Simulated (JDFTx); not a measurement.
Write the native input for JDFTx 1.7.0 (patched build) that does the following.

| Item | Value |
| --- | --- |
| Task | single point |
| Functional | PBEsol |
| Potentials or basis | PseudoDojo-SR-PBEsol-0.4.1-standard |
| Cutoff | 789 eV |
| Density cutoff | 6313 eV |
| k mesh | 8 × 8 × 5 |
| Occupations | fermi-dirac, width 0.05 eV |
| Spin | no spin polarisation |
| Bands | 18 |
| Density cutoff over wavefunction cutoff | 8 |
| Max SCF steps | 100 |
| SCF threshold on the energy | 1e-09 Ha |
| Solver of the electrons | scf |
| Further solve for the empty bands | yes |

The system is HfS2.

```xyz
3
Lattice="3.6397 0.0000 0.0000 -1.8198 3.1520 0.0000 0.0000 0.0000 6.0556" Properties=species:S:1:pos:R:3 pbc="T T T"
Hf    0.0000    0.0000    0.0000
S     0.0000    2.1014    1.4294
S     1.8198    1.0507    4.6262
```

The cell is a database's computed one.

These files were run (other wordings do the same):

HfS2.in

```
lattice \
    6.8779684858    -3.4389842429     0.0000000000 \
    0.0000000000     5.9564954351     0.0000000000 \
    0.0000000000     0.0000000000    11.4433545989
coords-type Cartesian
ion Hf     0.0000000000     0.0000000000     0.0000000000 1
ion S     -0.0000000003     3.9709969569     2.7011803942 1
ion S      3.4389842432     1.9854984782     8.7421742047 1

ion-species pseudo/Hf.upf
ion-species pseudo/S.upf
elec-cutoff 29 232
elec-ex-corr gga-PBEsol
kpoint-folding 8 8 5
elec-smearing Fermi 0.0018374661
elec-n-bands 18
electronic-SCF nIterations 100 energyDiffThreshold 1e-09
electronic-minimize nIterations 30 energyDiffThreshold 1e-7
converge-empty-states yes
forces-output-coords Cartesian

dump-name run.$VAR
dump End Ecomponents EigStats BandEigs Kpoints Forces Stress ElecDensity Dtot KEdensity
```

Potentials or basis: PseudoDojo-SR-PBEsol-0.4.1-standard.

Launch:

```bash
$ jdftx -c 1 -i HfS2.in -o HfS2.out
```

Results of the run:

```json
{
 "Pressure": "-1.6 GPa",
 "Largest force": "0.042 eV/Å",
 "Band gap on the k mesh": "1.14 eV, indirect (least direct gap 1.86 eV)",
 "Loewdin charges": "Hf +0.72; S -0.29 e"
}
```

Caveat: spin-orbit coupling is left out, which moves the levels of the heavy elements; an odd mesh through Γ misses points on the zone boundary, where band edges often lie; this functional lacks dispersion, which binds the layers, so the pressure and a relaxed spacing across them are unreliable.

Run time: 2.8 min on 1 thread of Arm Neoverse V1, with other jobs on the host, peak memory 0.24 GiB.
